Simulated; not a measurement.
# NbB₂

**The experiment.** The Crystallography Open Database holds a cell as deposited of hexagonal NbB2 (space group P6/mmm), temperature not stated (1988, doi:10.1016/0022-5088(88)90219-6): a, c = 3.110, 3.270 Å, 9.13 Å³/atom.

Method: r²SCAN, scalar-relativistic; no spin polarisation; PAW, 500 eV, 12×12×10 k-mesh, Gaussian smearing of 0.05 eV; PAW files: the program's generated set soft_2.

```cif
data_structure
_symmetry_space_group_name_H-M 'P6/mmm'
_symmetry_Int_Tables_number 191
_cell_length_a 3.1012
_cell_length_b 3.1012
_cell_length_c 3.3251
_cell_angle_alpha 90.000
_cell_angle_beta 90.000
_cell_angle_gamma 120.000
_cell_volume 27.69
loop_
_atom_site_label
_atom_site_type_symbol
_atom_site_symmetry_multiplicity
_atom_site_Wyckoff_symbol
_atom_site_fract_x
_atom_site_fract_y
_atom_site_fract_z
_atom_site_occupancy
Nb1 Nb 1 a 0.00000 0.00000 0.00000 1
B1 B 2 d 0.33333 0.66667 0.50000 1
```

The chain of runs began from a cell as deposited in COD, expanded in volume.

The cell above was scaled in volume, and shape and atoms were relaxed at each volume within its symmetry. Energies are counted from the cell above.

```json
{"V (Å³/atom)": "8.86", "ΔE (meV/atom)": "14.5", "P (GPa)": "13.1"}
{"V (Å³/atom)": "9.05", "ΔE (meV/atom)": "3.5", "P (GPa)": "6.2"}
{"V (Å³/atom)": "9.23", "ΔE (meV/atom)": "0.0", "P (GPa)": "0.0"}
{"V (Å³/atom)": "9.42", "ΔE (meV/atom)": "3.3", "P (GPa)": "-5.6"}
{"V (Å³/atom)": "9.60", "ΔE (meV/atom)": "12.7", "P (GPa)": "-10.7"}
{"V (Å³/atom)": "9.88", "ΔE (meV/atom)": "?", "P (GPa)": "?"}
```

(1) Fill in the withheld row.

(2) What do the points give for the equilibrium volume, the bulk modulus and its pressure derivative (third-order Birch–Murnaghan)?

Answers:

(1) ΔE (meV/atom): 37.0, P (GPa): -17.3.

(2) V0 = 9.23 Å³/atom, B0 = 294 GPa, B0′ = 4.1.

B0·V0 = 294.2 GPa × 9.23 Å³ = 16.95 eV/atom sets the scale: near the minimum ΔE ≈ ½ B0 V0 x², with x = V/V0 − 1, and a pressure of 2.9 GPa squeezes the volume by about 1 %. At the ends of the curve: x = −4.0 % predicts 13.5 meV/atom and the run gives 14.5; x = +7.0 % predicts 41.6 meV/atom and the run gives 37.0. The lopsidedness is anharmonic: atoms resist being pushed together more than being pulled apart.

**Against experiment.** r²SCAN gives 3.101, 3.325 Å and 9.23 Å³/atom, +1.1 % in volume (+0.4 % in length) from the database's cell. The axes miss by −0.3 %, +1.7 %, so errors cancel in the volume. The static lattice lacks zero-point motion and thermal expansion, roughly 0.5 to 1.1 % in volume at 300 K (room temperature assumed) by Grüneisen's rule, γ·3k_BT/(B0·V0) with γ of 1 to 2.5, so this level's own overestimate is larger than the figure, nearer 1.6 to 2.3 %.

The cell is a metal with an odd number of electrons, and spin polarisation wasn't tried.

Wall time of the runs with 3 atoms in the input, where recorded: r2SCAN fixed-volume relaxation (5 runs), 4.2 to 8.1 s each; r2SCAN single point, 9.2 s. They ran on 4 threads of Arm Neoverse V2. Launch command: `dft run input.yaml --threads 4 --pin off --max-ram 7168MiB --backend cpu --events-out ev --progress --plain --runs-dir out`. The times give a sense of scale, and aren't a controlled comparison. The hosts were shared with other jobs. The program was a development build.
